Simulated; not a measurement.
# Yb2CdSb2: reading a single point

```xyz
10
Lattice="4.6774 0.0000 0.0000 2.3387 -8.8202 0.0000 0.0000 0.0000 -7.2696" Properties=species:S:1:pos:R:3 pbc="T T T"
Yb    2.3387   -3.4845   -3.4180
Yb    4.6774   -5.3357   -7.0528
Yb    2.3387   -0.3742   -5.6613
Yb    4.6774   -8.4460   -2.0265
Cd    2.3387   -7.0745   -4.3943
Cd    4.6774   -1.7457   -0.7595
Sb    2.3387   -7.6346    0.0000
Sb    4.6774   -1.1856   -3.6348
Sb    2.3387   -3.1484   -7.1902
Sb    4.6774   -5.6717   -3.5554
```

Method: PBE, no spin polarisation; PAW, plane waves to 420 eV, 4×4×3 Γ-centred mesh, fermi-dirac occupations (width 0.1 eV), atoms fixed.

(1) Is there a gap?

(2) What is the formation energy?

(3) What do density and ELF say about some of the short contacts?

(4) Is the cell too large or too small?

Origin: a database entry at a rescaled volume. Caveats: no spin polarisation, so a magnetic state may lie lower; the k mesh is coarse if the cell is a metal; f levels without a U or exact exchange are poorly placed.

It took 3.5 min on 1 thread of Intel(R) Xeon(R) Platinum 8375C CPU @ 2.90GHz (Ice Lake), with other jobs on the host, peak memory 1.6 GiB, starting from a saved density. The time holds forces, stress, DOS, bands, ELF.

Results:

(1) It is a metal, with about 1.1 states/eV a cell as the mean within 0.25 eV of the Fermi level, mostly Yb d (41 %), Yb f (29 %) and Sb p (13 %).

(2) -0.72 eV an atom against the elements' usual phases (free molecules for gases, crystals otherwise, with no correction for O₂ or N₂), so it is bound against them; other compounds may still compete. Relaxing would lower it.

(3) Cd–Sb at 2.85 Å: least valence density 0.29 e/Å³ and ELF 0.35 there. Yb–Sb at 3.17 Å: least valence density 0.18 e/Å³ and ELF 0.18 there. Yb–Cd at 3.40 Å: least valence density 0.09 e/Å³ and ELF 0.09 there. These are pseudo-fields; inside the PAW spheres they differ from the all-electron ones.

(4) The pressure is -1.0 GPa (compression positive), so with the atoms held at these fractions the cell would first shrink. The principal stresses -1.4, -1.4, -0.3 GPa differ, so its shape would change too.
